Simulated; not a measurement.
# TiPt: one input, then a changed one

The cell is COD entry 1523470, as deposited and not checked against the literature; nothing was relaxed.

First run: DFT, PBE, all-electron LAPW, scalar-relativistic.

Command: `dft run input.yaml --threads 1 --pin off --max-ram 2048MiB --backend cpu --events-out ev --progress --plain --runs-dir out` The run took 26 s on 1 thread of Arm Neoverse V1, with other jobs on the host, peak memory 0.4 GiB.

```yaml
crystal:
  lattice:
    - [3.192, 0.0, 0.0]
    - [0.0, 3.192, 0.0]
    - [0.0, 0.0, 3.192]
  atoms:
    - { symbol: Ti, position: [0.5, 0.5, 0.5] }
    - { symbol: Pt, position: [0.0, 0.0, 0.0] }
kpoints:
  mp_grid: { grid: [10, 10, 10] }
scf:
  occupations: { method: fermi_dirac, width: 0.05 }
hamiltonian:
  xc: pbe
  pseudopotentials:
    kind: all_electron
    lapw: { basis_error: 0.0005 }
    nuclear_model: point
output:
  forces: true
  stress: true
  eigenvalues: true
```

Result: converged; pressure -1.98 GPa; no gap on the k mesh; 10 SCF iterations.

No spin–orbit coupling, which matters for the heavy atoms here.

The input is then changed:

```diff
@@ -11,4 +11,5 @@
 scf:
   occupations: { method: fermi_dirac, width: 0.05 }
+  mixing: { algorithm: msr1, beta: 0.05 }
 hamiltonian:
   xc: pbe
@@ -17,4 +18,5 @@
     lapw: { basis_error: 0.0005 }
     nuclear_model: point
+  hubbard: { sites: [{ species: Ti, l: d, u_eff: 4.0 }], double_counting: fll }
 output:
   forces: true
```

Task: Predict the outcome of the changed run.

Result: It converged; pressure 4.28 GPa; no gap on the k mesh; 14 SCF iterations.
